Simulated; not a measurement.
CaCl2 (Hydrophilite):

```xyz
6
Lattice="6.2400 0.0000 0.0000 0.0000 6.4300 0.0000 0.0000 0.0000 4.2000" Properties=species:S:1:pos:R:3 pbc="T T T"
Ca    3.1200    3.2150    2.1000
Ca    0.0000    0.0000    0.0000
Cl    1.4040    5.3047    2.1000
Cl    4.8360    1.1252    2.1000
Cl    4.5240    4.3403    0.0000
Cl    1.7160    2.0897    0.0000
```

Base run:

* Program: an electronic-structure code
* Functional: PBEsol
* Potentials or basis: built-in PAW
* Cutoff: 420 eV
* Density cutoff: 1680 eV
* k mesh: 5 × 4 × 6
* Occupations: fermi-dirac, width 0.05 eV
* Spin: no spin polarisation

Its results: band gap on the k mesh 5.29 eV, direct; pressure -0.9 GPa; largest force 0.197 eV/Å.

Problem. The run is repeated on the same cell with these changes: functional from PBEsol to r2SCAN; cutoff from 420 eV to 500 eV; density cutoff from 1680 eV to 2000 eV. What comes out?

Solution. Band gap on the k mesh 5.97 eV, direct; pressure 0.0 GPa; largest force 0.173 eV/Å.

r2SCAN gives the wider gap, since meta-GGAs in the generalised Kohn-Sham scheme recover part of the derivative discontinuity.

Caveats: the PAW data sets come from PBE, with cores solved anew for the run's functional, which leaves a small shift of forces and pressure.

Not every run made on this cell is shown here.

Wall time of the runs with 6 atoms in the input: PBEsol band structure, 47 s; r2SCAN band structure, 2.3 min. They ran on 2 threads of Intel Xeon at 2.5 GHz (Skylake/Cascade Lake). This isn't a like-for-like benchmark. The hosts were shared with other jobs. The program was a development build.
